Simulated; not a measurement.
A crystal relaxed with r2SCAN+rVV10 has space group P2_1/c (No. 14) and a = 8.353 Å, b = 5.018 Å, c = 12.306 Å, β = 116.7°.

| atom | site | x | y | z |
| --- | --- | --- | --- | --- |
| Cu | 4e | 0.8182 | 0.1488 | 0.2499 |
| Te | 4e | 0.7275 | 0.0052 | 0.8605 |
| Te | 4e | 0.5815 | 0.7988 | 0.1427 |
| Xx | 4e | 0.9095 | 0.0992 | 0.6159 |

r2SCAN gives an indirect gap of 0.71 eV, from k = (-0.094, 3/8, -0.073) to Γ; the least direct gap is 0.89 eV at Γ–A (0.90 of the way from Γ). HSE06 gives an indirect gap of 1.29 eV, from k = (-0.094, 3/8, -0.073) to Γ; the least direct gap is 1.59 eV at Γ–A (0.90 of the way from Γ). With PBE0 the valence top lies at k = (-0.094, 3/8, -0.073) and the conduction bottom at Γ, 1.95 eV higher; the smallest vertical gap, at Γ–A (0.90 of the way from Γ), is 2.26 eV. Meshes: r2SCAN 4×6×2, HSE06 2×4×2, PBE0 2×4×2.

Task: Which element is Xx?
A. Br
B. Cl
C. H
D. I

Result: A. Xx is Br: a 16-atom cell of CuTe2Br (P2_1/c) from a materials database. Cu has 2 Br at 2.46 Å and 2 Te at 2.52–2.53 Å; Te has 1 Cu at 2.52 Å and 2 Te at 2.75–2.84 Å; Te has 1 Cu at 2.53 Å and 2 Te at 2.75–2.84 Å; Br has 2 Cu at 2.46 Å.

Spin-unpolarised throughout; all numbers are computed.

No spin-orbit coupling is included; it can move band edges with weight on the heavy atoms by tenths of an eV.

Where an edge lies off the special points, it is a point of the mesh or the k point where a search put PBE's edge or least direct gap, reused for the other functionals, whose own edges may lie a little apart.

Coordinates of k points refer to the reciprocal vectors of the primitive cell of the runs.

The meshes of the hybrids are coarse, so their gaps aren't converged to the digits shown.

Run times: 6 timed runs behind this (inputs of 16 atoms) took 9.8 s to 3.8 min of wall time each (median 76 s), on one NVIDIA H100 GPU, with 2 threads of AMD EPYC 7R13 (Zen 3). Among them: r2SCAN single point, 9.8 s; PBE band structure, 27 s; r2SCAN+rVV10 relaxation, 2.1 min; HSE06 single point, 2.7 min; PBE0 single point, 3.8 min. This isn't a like-for-like benchmark. The hosts were shared, and the program was a development build.
